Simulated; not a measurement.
Sb: equation of state with LDA

Sb:

```
Sb
1.0
     4.52770    0.00000    0.00000
     0.00000    4.42110    0.00000
    -1.32052    0.00000    6.36435
Sb
4
Direct
  0.33993 0.25000 0.68367
  0.93664 0.75000 0.76276
  0.06336 0.25000 0.23724
  0.66007 0.75000 0.31633
```

This isn't the form of Sb at room conditions, which is rhombohedral.

```json
{
  "Program": "unnamed code",
  "Task": "equation of state",
  "Functional": "LDA",
  "Potentials or basis": "all-electron LAPW, scalar-relativistic",
  "Basis error allowed": "0.002 eV/atom",
  "k mesh": "6 × 6 × 4",
  "Occupations": "fermi-dirac, width 0.05 eV",
  "Spin": "no spin polarisation"
}
```

| Quantity | Value |
| --- | --- |
| Equilibrium volume | 29.75 Å³/atom (rough: see the caveat) |
| Bulk modulus at fixed shape and positions | 58 GPa (rough) |

Energy against volume, from the lowest point:
| volume (Å³/atom) | energy (meV/atom) |
| --- | --- |
| 29.938 | 0.00 |
| 30.575 | 3.76 |
| 31.212 | 11.77 |
| 31.849 | 23.55 |
| 32.486 | 38.68 |
| 33.123 | 56.77 |
| 33.760 | 77.52 |

All runs of the series together: 3.6 min on 2 threads of Arm Neoverse V1 (shared host).

Caveat: the minimum lies near or beyond the end of the volumes run; the cell was scaled at fixed shape and fractional positions, which overstates the stiffness of a crystal with free parameters, most of all of layers and chains. The run has no spin-orbit coupling, so splittings on Sb are missing.
